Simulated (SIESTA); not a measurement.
# SiO2: relaxation of cell and atoms with PBE

SiO2:

```
Si O
1.0
     5.06109    0.00000    0.00000
    -2.53054    4.38303    0.00000
     0.00000    0.00000    5.54050
Si O
3 6
Cartesian
  2.5305 0.0000 0.0000
  1.2653 2.1915 1.8468
  -1.2653 2.1915 3.6937
  1.5838 0.9144 0.9234
  0.0000 1.8288 2.7703
  3.4773 0.9144 4.6171
  0.9467 3.4686 0.9234
  2.5305 2.5542 2.7703
  -0.9467 3.4686 4.6171
```

The cell comes from a database or a generator and needn't be the stable form of this composition.

- Program: SIESTA 5.4.2
- Task: relaxation of cell and atoms
- Functional: PBE
- Potentials or basis: PseudoDojo 0.4 standard (PBE files)
- Basis: DZP (energy shift 0.003 Ry)
- Grid cutoff: 800 Ry
- Energy shift: 0.003 Ry
- k mesh: 5 × 5 × 4
- Occupations: fermi-dirac, width 0.05 eV
- Spin: no spin polarisation
- force tolerance: 0.01 eV/Å

- Relaxed volume: 14.06 Å³/atom
- Relaxed cell: a = 5.110 Å, b = 5.110 Å, c = 5.596 Å, α = 90.00°, β = 90.00°, γ = 120.00°
- Space group after relaxing (to 0.05 Å): P6_222 (No. 180)
- Energy gained by relaxing: 16.5 meV/atom
- Ionic steps: 6
- Pressure after relaxing: 0.0 GPa
- Largest force after relaxing: 0.006 eV/Å
- Band gap on the k mesh: 5.54 eV, indirect (least direct gap 5.69 eV)

Forces on the atoms (eV/Å):
```
Si   0.000  0.000  0.000
Si   0.000  0.000  0.000
Si   0.000  0.000  0.000
O    0.005  0.003  0.000
O    0.000  0.006  0.000
O   -0.005  0.003  0.000
O   -0.005 -0.003  0.000
O    0.000 -0.006  0.000
O    0.005 -0.003  0.000
```

Step by step:
| step | energy change (eV) | largest force (eV/Å) | pressure (GPa) | volume (Å³) |
| --- | --- | --- | --- | --- |
| 1 | 0.0000 | 0.5902 | 7.29 | 122.90 |
| 2 | -0.0426 | 0.4855 | 6.23 | 123.27 |
| 3 | -0.1419 | 0.0463 | 1.13 | 125.18 |
| 4 | -0.1425 | 0.0485 | 1.04 | 125.26 |
| 5 | -0.1483 | 0.0258 | -0.11 | 126.53 |
| 6 | -0.1484 | 0.0062 | -0.04 | 126.58 |

Final structure:
```
Si O
1.0
     5.11048    0.00002    0.00000
    -2.55522    4.42582    0.00000
     0.00000    0.00000    5.59639
Si O
3 6
Direct
  0.50000 0.00000 0.00000
  0.50000 0.50000 0.33333
  0.00000 0.50000 0.66667
  0.40841 0.20420 0.16667
  0.20420 0.40841 0.50000
  0.79580 0.20420 0.83333
  0.59159 0.79580 0.16667
  0.79580 0.59159 0.50000
  0.20420 0.79580 0.83333
```

Levels at points of the mesh, in eV from the valence-band top:
```tsv
k point	band 20	band 21	band 22	band 23	band 24	band 25	band 26	band 27	band 28	band 29
(0.00, 0.00, 0.00)	-1.04	-1.04	-0.46	-0.46	-0.15	5.54	8.61	8.61	8.92	8.92
(0.00, 0.00, 0.50)	-1.71	-1.19	-0.33	0.00	0.00	7.28	7.28	8.08	9.46	9.46
```

Wall time 5.4 min on 1 thread of Intel(R) Xeon(R) 6975P-C (Granite Rapids), on a shared host, peak memory 0.6 GiB.

Caveat: an odd mesh through Γ misses points on the zone boundary, where band edges often lie; the basis of atomic orbitals isn't converged, which shifts pressures, moduli and gaps.
